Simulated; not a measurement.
## GeI$_{2}$ (P-3m1), stationary points along a deformation path

Level of theory: DFT r2SCAN, scalar-relativistic, plane waves, PAW. The runs took a 500 eV cutoff, a Γ-centred 9×9×6 mesh and Gaussian smearing (0.05 eV). No spin polarisation. Energies are free energies at this smearing, counted from the undisturbed cell; pressure is positive in compression.

Reference structure (as given, not relaxed at this level; it stands at 3.5 GPa, and it needn't be the usual structure):

```
CELL_PARAMETERS angstrom
4.13000 0.00000 0.00000
-2.06500 3.57668 0.00000
0.00000 0.00000 6.79000
ATOMIC_POSITIONS crystal
Ge 0.00000 0.00000 0.00000
I 0.33333 0.66667 0.25000
I 0.66667 0.33333 0.75000
```

The cell holds layers and no dispersion correction was added, so their binding is poorly described.

At fixed volume and fractional coordinates, lengths along (0.000, 0.000, 1.000) are scaled against those across it; ρ is that ratio over its starting value. V = 33.433 Å³/atom. Δσ is the stress along the axis less the mean stress across it (compression positive).

```
    ρ  ΔE (meV/atom)  Δσ (GPa) space group
0.850           41.5      3.46        P-3m1
0.920           11.2      1.97        P-3m1
0.960            2.5      0.97        P-3m1
1.000            0.0     -0.11        P-3m1
1.050            5.5     -1.55        P-3m1
1.100           20.4     -3.07        P-3m1
1.200           76.7     -6.33        P-3m1
```

Task: How does the stress give the slope of the energy, and where is the energy stationary?

Result: Along the path d ln(length) is 2/3 d ln ρ on the axis and −1/3 d ln ρ across it, so dE/d ln ρ = −(2/3) V Δσ: the energy falls with ρ where Δσ is positive. Δσ vanishes or changes sign between ρ = 0.960 and 1.000, a minimum (near 1.00 by linear interpolation). Pairs of stationary points between two samples would go unseen, and could change a minimum read from distant neighbours into a maximum.

Task: Integrate that slope from ρ = 1 to 0.850 by the trapezoid rule.

Result: With V/N in Å³ and 1 eV/Å³ = 160.2 GPa the slopes at ρ = 1.000, 0.960, 0.920, 0.850 are 15, -135, -273, -481 meV/atom per unit of ln ρ. The steps add 2.4 + 8.7 + 29.8 = 41.0 meV/atom, against 41.5 from the energies; the trapezoid rule misses the curvature of the slope within each step.

Forces appear on the atoms along this scan, and letting them relax would lower the energy and soften the response.

Time and hardware: 7 of the runs behind this (r2SCAN single point; inputs of 3 atoms) took 5.8 to 6.3 s of wall time each (median 6.1 s), on one thread (processor not recorded). The program was a development build.
